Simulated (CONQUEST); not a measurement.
Here is a CONQUEST 1.3 calculation.

Conquest_input

```
IO.Title SiC
IO.Coordinates coords.dat
IO.FractionalAtomicCoords T
IO.Iprint 2
IO.Iprint_init 1
General.NumberOfSpecies 2
General.PseudopotentialType hamann
AtomMove.TypeOfRun static
AtomMove.FullStress T
Grid.GridCutoff 120
DM.SolutionMethod diagon
Diag.MPMesh T
Diag.GammaCentred T
Diag.MPMeshX 9
Diag.MPMeshY 9
Diag.MPMeshZ 6
Diag.kT 0.00183747
minE.SCTolerance 1e-6
SC.MaxIters 100
IO.AtomChargeOutput T
%block ChemicalSpeciesLabel
1 28.090 Si
2 12.010 C
%endblock
```

The input coords.dat:

```
    5.8233258888     0.0000000000     0.0000000000
    0.0000000000     5.8233258888     0.0000000000
    0.0000000000     0.0000000000     8.2354264511
4
  0.4964580000   0.5237340000   0.4992630000 1 T T T
  0.9964580000   0.0237340000   0.9992630000 1 T T T
  0.0059305000   0.5190265000   0.2640265000 2 T T T
  0.5059305000   0.0190265000   0.7640265000 2 T T T
```

Potentials or basis: PseudoDojo NC PBE, DZP, grid cutoff 120 Ha.

Run with:

```bash
$ Conquest
```

Question: What does it give for the Mulliken charges?

Answer: Si +0.37; C -0.37 e.

Question: Predict the band gap on the k mesh.

Answer: 0.99 eV.

Forces on the atoms (eV/Å):
```
Si   0.733 -0.224  1.312
Si   0.733 -0.224  1.312
C   -0.735  0.221 -1.312
C   -0.735  0.221 -1.312
```

Caveat: an odd mesh through Γ misses points on the zone boundary, where band edges often lie; the basis of atomic orbitals isn't converged, which shifts pressures, moduli and gaps.

Run time: the PBE single point behind this took 49 s of wall time on one thread of AMD EPYC 9R45 (Zen 5). The host was shared with other jobs, which can slow a run.
